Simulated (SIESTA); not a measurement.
TiPbO3:

```
CELL_PARAMETERS angstrom
3.96357 0.01470 0.02813
0.01470 3.98084 -0.01235
0.02813 -0.01235 3.96305
ATOMIC_POSITIONS crystal
Pb 0.00000 0.00000 0.00000
Ti 0.50000 0.50000 0.50000
O 0.00000 0.50000 0.50000
O 0.50000 0.50000 0.00000
O 0.50000 0.00000 0.50000
```

The cell comes from a database or a generator and needn't be the stable form of this composition.

The cell isn't the ideal one: cell strained at random at fixed volume.

| Quantity | Value |
| --- | --- |
| Program | SIESTA 5.4.2 |
| Task | relaxation of cell and atoms |
| Functional | LDA-PZ |
| Potentials or basis | PseudoDojo 0.4 standard (PBE files, fully relativistic) |
| Basis | DZP (energy shift 0.01 Ry) |
| Grid cutoff | 800 Ry |
| Energy shift | 0.01 Ry |
| k mesh | 5 × 5 × 5 |
| Occupations | fermi-dirac, width 0.05 eV |
| Spin | non-collinear spin, zero start, spin-orbit coupling |
| Starting moments | [[0.0, 0.0, 0.0], [0.0, 0.0, 0.0], [0.0, 0.0, 0.0], [0.0, 0.0, 0.0], [0.0, 0.0, 0.0]] μB |

At the start: pressure -12.0 GPa; volume 12.51 Å³/atom.

Q: Where does the relaxation end?

A: Over 9 steps the energy falls by 32.4 meV/atom and the volume is 11.72 Å³/atom (-6.3 %); space group Pm-3m (No. 221, to 0.05 Å); moment 0.00 μB per cell.

The path:
```tsv
step	energy change (eV)	largest force (eV/Å)	pressure (GPa)	volume (Å³)
1	0.0000	0.0000	-12.01	62.53
2	-0.0503	0.0000	-10.09	61.80
3	-0.1590	0.0000	0.82	58.36
4	-0.1490	0.0000	-3.44	59.56
5	-0.1593	0.0000	1.72	58.12
6	-0.1618	0.0000	0.14	58.54
7	-0.1618	0.0000	0.12	58.55
8	-0.1618	0.0000	0.18	58.54
9	-0.1618	0.0000	-0.02	58.59
```

Final structure:
```cif
data_structure
_symmetry_space_group_name_H-M 'P 1'
_symmetry_Int_Tables_number 1
_cell_length_a 3.8839
_cell_length_b 3.8839
_cell_length_c 3.8839
_cell_angle_alpha 90.000
_cell_angle_beta 90.000
_cell_angle_gamma 90.000
_cell_volume 58.59
loop_
_atom_site_label
_atom_site_type_symbol
_atom_site_fract_x
_atom_site_fract_y
_atom_site_fract_z
_atom_site_occupancy
Pb1 Pb 0.00000 0.00000 0.00000 1
Ti1 Ti 0.50000 0.50000 0.50000 1
O1 O 0.00000 0.50000 0.50000 1
O2 O 0.50000 0.50000 0.00000 1
O3 O 0.50000 0.00000 0.50000 1
```

Caveat: semicore shells carry a single zeta, which can move pressures by several GPa and volumes by a few percent; the potentials were made for another functional, which shifts forces and pressure; the basis of atomic orbitals isn't converged, which shifts pressures, moduli and gaps.

The LDA-PZ cell relaxation with spin-orbit coupling behind this (5 atoms in its input) took 19 min of wall time on one thread of Intel Xeon Platinum 8488C (Sapphire Rapids). Launch command: `siesta TiPbO3.fdf > TiPbO3.out 2>&1`. The host was shared with other jobs, which can slow a run.
